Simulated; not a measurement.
Crystal: GdBi.

```
CELL_PARAMETERS angstrom
0.00000 3.19415 3.19415
3.19415 0.00000 3.19415
3.19415 3.19415 0.00000
ATOMIC_POSITIONS crystal
Bi 0.50000 0.50000 0.50000
Gd 0.00000 0.00000 0.00000
```

The cell is a database's computed one.

| Item | Value |
| --- | --- |
| Program | unnamed code |
| Task | single point |
| Functional | PBE |
| Potentials or basis | built-in PAW |
| Cutoff | 420 eV (not typed: the program's choice for these potentials) |
| k mesh | 7 × 7 × 7 |
| Occupations | fermi-dirac, width 0.05 eV |
| Spin | collinear spin, ferromagnetic start |
| Starting moments | [0.0, 7.0] μB |

On this cell: pressure 0.4 GPa; largest force zero by symmetry; net moment 6.99 μB per cell; site moments Bi -0.05; Gd +6.95 μB; band gap on the k mesh none (metal or under the smearing width).

The same run follows on a disturbed copy (atoms moved at random, drawn with an rms of 0.05 Å):

```
CELL_PARAMETERS angstrom
0.00000 3.19415 3.19415
3.19415 0.00000 3.19415
3.19415 3.19415 0.00000
ATOMIC_POSITIONS crystal
Bi 0.50793 0.49151 0.50475
Gd 0.00179 0.00792 0.98584
```

Task: What does the disturbed cell give?

Result: The energy (extrapolated to zero smearing) moves by +7.8 meV/atom; pressure 0.6 GPa; largest force 0.360 eV/Å; net moment 6.99 μB per cell; site moments Bi -0.04; Gd +6.94 μB; band gap on the k mesh none (metal or under the smearing width).

Forces in eV/Å, atoms in the order of the input:
```
Bi  -0.032 -0.332  0.134
Gd   0.032  0.332 -0.134
```

Stress tensor (GPa, compression positive):
```
 0.42 -0.02  0.01
-0.02  0.81  0.06
 0.01  0.06  0.49
```

Caveats: spin-orbit coupling is left out, which moves the levels of the heavy elements; without U or exact exchange the f levels are misplaced, which can shift volumes.

Timing: of two timed runs behind this (PBE single point; inputs of 2 atoms), the shorter took 4.6 s of wall time and the longer 41 s, on 2 threads of Arm Neoverse V1. Launch command: `dft run input.yaml --threads 2 --pin off --max-ram 5120MiB --backend cpu --events-out ev --progress --plain --runs-dir out`. The hosts were shared, so the times are rough. The program was a development build.
